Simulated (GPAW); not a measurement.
Set up this calculation in GPAW 26.7.0, as an ASE script.

* Task: relaxation of cell and atoms
* Functional: PBEsol
* Potentials or basis: PAW data sets generated in the run's folder for this functional
* Cutoff: 600 eV
* Basis: pw
* k mesh: 7 × 7 × 7
* Occupations: fermi-dirac, width 0.05 eV
* Spin: no spin polarisation
* Target pressure: 5 GPa
* Maxiter: 150
* Optimizer: BFGS
* Fmax: 0.02 eV/Å
* Max steps: 60
* Target pressure: 5 GPa
* Convergence: density=1e-05 forces=0.0001

In2Au:

```
CELL_PARAMETERS angstrom
0.00000 3.25100 3.25100
3.25100 0.00000 3.25100
3.25100 3.25100 0.00000
ATOMIC_POSITIONS crystal
Au 0.00000 0.00000 0.00000
In 0.75000 0.75000 0.75000
In 0.25000 0.25000 0.25000
```

The input as run:

run.py

```python
from ase import Atoms
from ase.filters import FrechetCellFilter
from ase.io import write
from ase.optimize import BFGS
from ase.units import GPa
from gpaw import GPAW, PW, setup_paths

setup_paths.insert(0, '.')

atoms = Atoms(['Au', 'In', 'In'],
              cell=[[0.0, 3.251, 3.251],
                    [3.251, 0.0, 3.251],
                    [3.251, 3.251, 0.0]],
              scaled_positions=[[0.0, 0.0, 0.0],
                                [0.75, 0.75, 0.75],
                                [0.25, 0.25, 0.25]],
              pbc=True)

calc = GPAW(mode=PW(600),
            xc='PBEsol',
            kpts={'size': (7, 7, 7), 'gamma': True},
            occupations={'name': 'fermi-dirac', 'width': 0.05},
            nbands=32,
            convergence={'density': 1e-05, 'forces': 0.0001},
            maxiter=150,
            txt='gpaw.txt')
atoms.calc = calc
opt = BFGS(FrechetCellFilter(atoms, scalar_pressure=5 * GPa), trajectory='relax.traj', logfile='-')
done = opt.run(fmax=0.02, steps=60)
calc.write('gs.gpw')
write('result.traj', atoms)
print('Converged:', done)
print('Cell:', atoms.cell.cellpar().round(4))
print('Volume:', round(atoms.get_volume(), 4))
print(atoms.get_scaled_positions().round(5))
```

Potentials or basis: PAW data sets generated in the run's folder for this functional, pw.

Run with:

```sh
$ gpaw-setup -f PBEsol Au In
$ OMP_NUM_THREADS=1 python run.py
```

It gave:

```json
{
  "Relaxed volume": "21.88 Å³/atom",
  "Relaxed cell": "a = 4.528 Å, b = 4.528 Å, c = 4.528 Å, α = 60.00°, β = 60.00°, γ = 60.00°",
  "Space group after relaxing (to 0.05 Å)": "Fm-3m (No. 225)",
  "Energy change on relaxing (the enthalpy is what falls)": "+18.5 meV/atom",
  "Ionic steps": "4",
  "Pressure after relaxing": "5.0 GPa",
  "Band gap on the k mesh": "none (metal or under the smearing width)"
}
```

Caveat: with these Cu and Au data sets, volumes or pressures lay over 1.5 % or 2 GPa off other programs in two to four cells of ten; the real-space grid changes only in steps as the cell moves.

Run time: 2.3 min on 1 thread of Arm Neoverse V1 (shared host), peak memory 0.26 GiB.
